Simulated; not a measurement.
**LiBeH3: gradients before and after relaxing the atoms**

Start: an entry of the Crystallography Open Database (COD; perhaps a calculated or model structure), atoms as given.

```
Li Be H
1.0
     4.53610    0.00000    0.00000
     0.00000    6.29930    0.00000
     0.00000    0.00000    4.41040
Li Be H
4 4 12
Direct
  0.45000 0.75000 0.48970
  0.05000 0.25000 0.98970
  0.95000 0.75000 0.01030
  0.55000 0.25000 0.51030
  0.00000 0.00000 0.50000
  0.50000 0.00000 0.00000
  0.50000 0.50000 0.00000
  0.00000 0.50000 0.50000
  0.70830 0.96440 0.28950
  0.79170 0.03560 0.78950
  0.20830 0.53560 0.21050
  0.29170 0.46440 0.71050
  0.29170 0.03560 0.71050
  0.20830 0.96440 0.21050
  0.79170 0.46440 0.78950
  0.70830 0.53560 0.28950
  0.98350 0.25000 0.43050
  0.51650 0.75000 0.93050
  0.48350 0.25000 0.06950
  0.01650 0.75000 0.56950
```

Atoms are numbered from 1 in the order listed; like atoms form one site, named after its first atom.

All values are calculated (DFT, PBE, plane waves and PAW, scalar-relativistic, 420 eV cutoff, Γ-centred 6×5×6 k-points, Fermi–Dirac smearing 0.02 eV), not measured.

The largest force at the start is 0.037 eV/Å. Relaxing the ions at fixed cell moves them by 0.013 Å at most (atom 11, H) and 0.010 Å rms.

```json
{"site": "Li", "atom": "1", "moved (Å)": "0.007", "first shell before": "8 H at 1.97–2.17 Å", "first shell after": "8 H at 1.96–2.17 Å", "V_zz before (10²¹ V/m²)": "0.031", "η before": "0.88"}
{"site": "Be", "atom": "5", "moved (Å)": "0.000", "first shell before": "6 H at 1.60–1.63 Å", "first shell after": "6 H at 1.61–1.63 Å", "V_zz before (10²¹ V/m²)": "0.067", "η before": "0.59"}
{"site": "H9", "atom": "9", "moved (Å)": "0.013", "first shell before": "2 Be at 1.60–1.63 Å, 1 Li at 1.99 Å; also 2 Li at 2.13–2.17 Å", "first shell after": "2 Be at 1.61–1.63 Å, 1 Li at 1.99 Å; also 2 Li at 2.13–2.17 Å", "V_zz before (10²¹ V/m²)": "0.73", "η before": "0.08"}
{"site": "H17", "atom": "17", "moved (Å)": "0.012", "first shell before": "2 Be at 1.61 Å, 2 Li at 1.97–2.00 Å; also 1 Li at 2.48 Å", "first shell after": "2 Be at 1.61 Å, 2 Li at 1.96–1.99 Å", "V_zz before (10²¹ V/m²)": "0.76", "η before": "0.16"}
```

(1) What are V_zz and η after the relaxation?

## Answers

(1) 

```tsv
site	atom	V_zz after	η after	change of V_zz
Li	1	0.031	0.89	0.00
Be	5	0.064	0.56	0.00
H9	9	0.71	0.10	-0.02
H17	17	0.75	0.18	-0.01
```

No V_zz moves by more than 0.02. In per cent, |V_zz| changes by -2 on H (all sites that start above 0.5).

Of two timed runs behind this (inputs of 20 atoms), the shorter took 16 s of wall time and the longer 25 s, on one thread of Arm Neoverse V1. Launch command: `dft run input.yaml --threads 1 --pin off --max-ram 2560MiB --backend cpu --events-out ev --progress --plain --runs-dir out`. The hosts were shared, and the program was a development build.
